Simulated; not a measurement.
# HgPd: strain and displacement

```
Hg Pd
1.0
     3.02995    0.00000    0.00000
     0.00000    3.02995    0.00000
     0.00000    0.00000    3.69200
Hg Pd
1 1
Cartesian
  0.0000 0.0000 0.0000
  1.5150 1.5150 1.8460
```

Atoms are numbered in the order listed.

The cell is COD entry 1537801, as deposited and not checked against the literature; nothing was relaxed.

Spin polarisation is left out, and whether a magnetic state lies lower isn't shown here.

Spin–orbit coupling is left out, though it moves levels of the heavy atoms by tenths of an eV or more.

Method: DFT, PBEsol, all-electron PAW with datasets made for the crystal, scalar-relativistic.

Numerical set-up: a Γ-centred 11×11×9 k mesh, Fermi–Dirac smearing of 0.05 eV, cutoff 260 eV (chosen by the program for this cell), no spin polarisation.

The unchanged cell is at 0.04 GPa.

In a metal, stresses and small energies carry noise from the k mesh.

x, y and z are the Cartesian axes of the cell as listed; fractional coordinates follow a strain, and an engineering shear is twice the off-diagonal strain component.

(1) With this change (equal xy, yz and zx engineering shear strains of -2 %), what becomes of the energy and stress?

(2) With this change (equal xy, yz and zx engineering shear strains of -1 %), what becomes of the energy and stress?

With equal xy, yz and zx engineering shear strains of +1 %: energy change under 1 meV/atom; stress change (xx, yy, zz, yz, xz, xy) 0.05, 0.05, 0.06, -0.60, -0.60, -0.42 GPa, compression positive.

(3) With this change (equal xy, yz and zx engineering shear strains of +2 %), what becomes of the energy and stress?

## Answers

(1) Energy change +4 meV/atom; stress change (xx, yy, zz, yz, xz, xy) 0.19, 0.19, 0.33, 1.48, 1.48, 1.11 GPa, compression positive.

(2) Energy change +1 meV/atom; stress change (xx, yy, zz, yz, xz, xy) 0.05, 0.05, 0.08, 0.70, 0.70, 0.52 GPa, compression positive.

(3) Energy change +3 meV/atom; stress change (xx, yy, zz, yz, xz, xy) 0.19, 0.19, 0.22, -1.16, -1.16, -0.77 GPa, compression positive.

Cost: 5 timed runs behind this (inputs of 2 atoms) took 17 to 34 s of wall time each (median 31 s), on one thread of Arm Neoverse V2 or Intel Xeon Platinum 8488C (Sapphire Rapids). Launch command: `dft run input.yaml --threads 1 --pin off --max-ram 3072MiB --backend cpu --events-out ev --progress --plain --runs-dir out`. The hosts were shared, so the times are rough. The program was a development build.
